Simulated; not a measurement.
# Settings and field gradients in MgNb2O6

Cell: a COD entry (perhaps calculated rather than measured).

```cif
data_MgNb2O6
_symmetry_space_group_name_H-M 'Pbcn'
_symmetry_Int_Tables_number 60
_cell_length_a 14.1875
_cell_length_b 5.7001
_cell_length_c 5.0331
_cell_angle_alpha 90.000
_cell_angle_beta 90.000
_cell_angle_gamma 90.000
loop_
_atom_site_label
_atom_site_type_symbol
_atom_site_symmetry_multiplicity
_atom_site_Wyckoff_symbol
_atom_site_fract_x
_atom_site_fract_y
_atom_site_fract_z
Mg Mg 4 c 0.0000 0.1688 0.2500
Nb Nb 8 d 0.1599 0.3181 0.7538
O13 O 8 d 0.0955 0.3944 0.4321
O21 O 8 d 0.0796 0.1163 0.9077
O29 O 8 d 0.2560 0.1222 0.5833
```

One atom of each set is listed.

Reference run. All values are calculated (DFT, PBE, plane waves and PAW, scalar-relativistic, 420 eV cutoff, Γ-centred 2×4×5 k-points, Fermi–Dirac smearing 0.02 eV), not measured.

It gives V_zz (10²¹ V/m²) Nb 6.66 (η 0.31), O29 -3.16 (η 0.62), Mg 0.37 (η 0.21), among others. Each of these runs changes the input as listed (caps on SCF iterations aside):

A. basis.ecutwfc: not typed → 29.4 Ry; hamiltonian.hubbard: not typed → {sites: [{species: Nb, l: d, u_eff: 6.0}], double_counting: amf}
B. kpoints.mp_grid.grid: [2, 4, 5] → [1, 3, 3]; hamiltonian.pseudopotentials: {kind: paw} → {kind: nc}

Question: Which of these changes matter for the gradients?

Answer: 

```
run  Nb V_zz (η)  O29 V_zz (η)  Mg V_zz (η)  largest change of a gradient tensor, all atoms                                                                                                                                                                               note
  A  6.99 (0.34)  -3.31 (0.67)  0.37 (0.12)                                            0.75                                                                                                                                        converged; cutoff below the recommended one
  B            –             –            –                                               –  refused: output.efg without hamiltonian.pseudopotentials.kind: paw|paw_fr|all_electron or hamiltonian.pseudopotentials.kind: all_electron — the all-electron EFG reconstruction …
```

Run A moves a gradient tensor by up to 0.75, on O13 (V_zz from -2.04 to -2.39); against its own size the tensor moves most on O21 among sites above 0.3 (by 0.62, V_zz from 1.25 to 0.82).

Run A changes basis.ecutwfc, hamiltonian.hubbard together, so the table can't tell their shares apart.

On the reference run: At this cell the PBE pressure is 6 GPa, so with PBE the cell would grow if it were relaxed. The largest force is 0.5 eV/Å, so the atoms aren't at the calculated equilibrium and relaxing them would move these values. Without spin–orbit coupling (the program notes it for Nb) the gradients can shift by some per cent, and by up to a factor of two, as the program warns.
